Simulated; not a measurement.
**Calculated with an electronic-structure code: SbOF, relaxation**

Launch command:

```bash
dft run input.yaml --threads 2 --pin off --max-ram 3584MiB --backend cpu --events-out ev --progress --plain --runs-dir out
```

The input file (plane waves):

```yaml
crystal:
  lattice:
    - [8.857837, 0.0, 0.0]
    - [0.0, 4.091995, 0.0]
    - [0.0, 0.0, 5.47363]
  atoms:
    - { symbol: O, position: [0.0542, 0.75, 0.0903] }
    - { symbol: O, position: [0.4458, 0.25, 0.5903] }
    - { symbol: O, position: [0.5542, 0.75, 0.4097] }
    - { symbol: O, position: [0.9458, 0.25, 0.9097] }
    - { symbol: F, position: [0.2662, 0.25, 0.0473] }
    - { symbol: F, position: [0.2338, 0.75, 0.5473] }
    - { symbol: F, position: [0.7662, 0.25, 0.4527] }
    - { symbol: F, position: [0.7338, 0.75, 0.9527] }
    - { symbol: Sb, position: [0.07071, 0.25, 0.21242] }
    - { symbol: Sb, position: [0.42929, 0.75, 0.71242] }
    - { symbol: Sb, position: [0.57071, 0.25, 0.28758] }
    - { symbol: Sb, position: [0.92929, 0.75, 0.78758] }
  symmetry: { tolerance: 0.0003 }
kpoints:
  mp_grid: { grid: [3, 6, 5], shift: [0, 0, 0] }
magnetization:
  spin_polarized: false
scf:
  occupations: { method: fermi_dirac }
  lower_state_search: "off"
hamiltonian:
  pseudopotentials: { kind: paw }
  xc: r2scan
basis:
  ecutwfc: 500
  fft_grid_basis: typed
relax:
  max_steps: 60
  cell: { p_target: 0.0 }
output:
  forces: true
  stress: true
  eigenvalues: true
  bader: true
  populations: true
  elf: true
  write_potential: true
  volumetric_format: npy
  dos:
    e_range: [-12, 8]
    de: 0.05
    projected: { site_lists: { F: [F], O: [O], Sb: [Sb] } }
checkpoint:
  read: saved_state
```

Origin of the cell: a database entry, scaled a little.

The smearing width isn't typed, so it takes its default of 0.1 eV.

The saved state is a converged single point of the same cell.

Steps («new basis» is an SCF on plane waves selected anew at the same cell):

```tsv
step	ΔF (meV/atom)	max force component (eV/Å)	P (GPa)	volume (Å³)	SCF iterations	step was
1	0.0	0.395	1.79	198.40	5	accepted
2	-0.5	0.131	-0.47	205.76	7	accepted
3	-1.5	0.061	0.16	203.48	6	accepted
4	-1.6	0.054	0.14	203.12	6	accepted
5	-1.7	0.014	0.01	202.99	5	accepted
6	-1.7	0.012	-0.04	202.93	6	accepted
7	-1.7	0.011	-0.01	202.86	7	accepted
8	-1.8	0.002	0.00	202.88	6	accepted
9	-1.9	0.002	-0.01	202.88	6	new basis
```

Step 1, with forces in eV/Å:

```xyz
12
Lattice="8.858 0.000 0.000 0.000 4.092 0.000 0.000 0.000 5.474" Properties=species:S:1:pos:R:3:forces:R:3 pbc="T T T" step=1
O     0.480    3.069    0.494    0.129    0.000    0.099
O     3.949    1.023    3.231   -0.129    0.000    0.099
O     4.909    3.069    2.243    0.129    0.000   -0.099
O     8.378    1.023    4.979   -0.129    0.000   -0.099
F     2.358    1.023    0.259    0.137    0.000   -0.115
F     2.071    3.069    2.996   -0.137    0.000   -0.115
F     6.787    1.023    2.478    0.137    0.000    0.115
F     6.500    3.069    5.215   -0.137    0.000    0.115
Sb    0.626    1.023    1.163   -0.061    0.000    0.395
Sb    3.803    3.069    3.900    0.061    0.000    0.395
Sb    5.055    1.023    1.574   -0.061    0.000   -0.395
Sb    8.231    3.069    4.311    0.061    0.000   -0.395
```

Step 2, with forces in eV/Å:

```xyz
12
Lattice="9.064 0.000 0.000 0.000 4.102 0.000 0.000 0.000 5.534" Properties=species:S:1:pos:R:3:forces:R:3 pbc="T T T" step=2
O     0.486    3.076    0.492    0.045    0.000    0.104
O     4.046    1.025    3.259   -0.045    0.000    0.104
O     5.018    3.076    2.275    0.045    0.000   -0.104
O     8.578    1.025    5.043   -0.045    0.000   -0.104
F     2.349    1.025    0.255    0.046    0.000    0.017
F     2.183    3.076    3.022   -0.046    0.000    0.017
F     6.882    1.025    2.512    0.046    0.000   -0.017
F     6.715    3.076    5.279   -0.046    0.000   -0.017
Sb    0.619    1.025    1.178    0.069    0.000   -0.131
Sb    3.913    3.076    3.945   -0.069    0.000   -0.131
Sb    5.152    1.025    1.589    0.069    0.000    0.131
Sb    8.445    3.076    4.356   -0.069    0.000    0.131
```

Step 3, with forces in eV/Å:

```xyz
12
Lattice="8.976 0.000 0.000 0.000 4.101 0.000 0.000 0.000 5.528" Properties=species:S:1:pos:R:3:forces:R:3 pbc="T T T" step=3
O     0.487    3.076    0.494    0.043    0.000    0.050
O     4.001    1.025    3.258   -0.043    0.000    0.050
O     4.975    3.076    2.270    0.043    0.000   -0.050
O     8.490    1.025    5.034   -0.043    0.000   -0.050
F     2.358    1.025    0.254    0.051    0.000   -0.026
F     2.130    3.076    3.018   -0.051    0.000   -0.026
F     6.846    1.025    2.510    0.051    0.000    0.026
F     6.618    3.076    5.274   -0.051    0.000    0.026
Sb    0.626    1.025    1.170    0.012    0.000    0.061
Sb    3.862    3.076    3.934   -0.012    0.000    0.061
Sb    5.114    1.025    1.594    0.012    0.000   -0.061
Sb    8.350    3.076    4.358   -0.012    0.000   -0.061
```

Step 4, with forces in eV/Å:

```xyz
12
Lattice="8.957 0.000 0.000 0.000 4.100 0.000 0.000 0.000 5.531" Properties=species:S:1:pos:R:3:forces:R:3 pbc="T T T" step=4
O     0.488    3.075    0.494    0.028    0.000    0.024
O     3.990    1.025    3.259   -0.028    0.000    0.024
O     4.967    3.075    2.272    0.028    0.000   -0.024
O     8.469    1.025    5.037   -0.028    0.000   -0.024
F     2.362    1.025    0.252    0.036    0.000   -0.024
F     2.117    3.075    3.017   -0.036    0.000   -0.024
F     6.840    1.025    2.514    0.036    0.000    0.024
F     6.595    3.075    5.279   -0.036    0.000    0.024
Sb    0.629    1.025    1.169   -0.005    0.000    0.054
Sb    3.849    3.075    3.935    0.005    0.000    0.054
Sb    5.108    1.025    1.596   -0.005    0.000   -0.054
Sb    8.328    3.075    4.361    0.005    0.000   -0.054
```

Step 9, with forces in eV/Å:

```xyz
12
Lattice="8.973 0.000 0.000 0.000 4.093 0.000 0.000 0.000 5.524" Properties=species:S:1:pos:R:3:forces:R:3 pbc="T T T" step=9
O     0.500    3.070    0.485   -0.002    0.000    0.001
O     3.987    1.023    3.247    0.002    0.000    0.001
O     4.986    3.070    2.277   -0.002    0.000   -0.001
O     8.473    1.023    5.039    0.002    0.000   -0.001
F     2.368    1.023    0.233   -0.001    0.000    0.000
F     2.119    3.070    2.995    0.001    0.000    0.000
F     6.854    1.023    2.529   -0.001    0.000    0.000
F     6.605    3.070    5.291    0.001    0.000    0.000
Sb    0.641    1.023    1.166    0.002    0.000    0.001
Sb    3.846    3.070    3.928   -0.002    0.000    0.001
Sb    5.127    1.023    1.596    0.002    0.000   -0.001
Sb    8.332    3.070    4.358   -0.002    0.000   -0.001
```

```
Free energy lowered by                                                                 : 1.9 meV/atom
Volume change                                                                          : 2.26 %
Final pressure                                                                         : -0.01 GPa
Relaxation steps listed                                                                : 9
Formation energy (elements under the same functional, gases as molecules, uncorrected) : -1.908 eV/atom
Gap on the mesh                                                                        : 3.66 eV
```

Caveats: no spin-orbit coupling, though heavy elements are present; the relaxation held the start's symmetry, so the end may be a saddle point.

The run took 4.7 min on 2 threads of Arm Neoverse V1, on a shared host, peak memory 1 GiB, from a saved density.
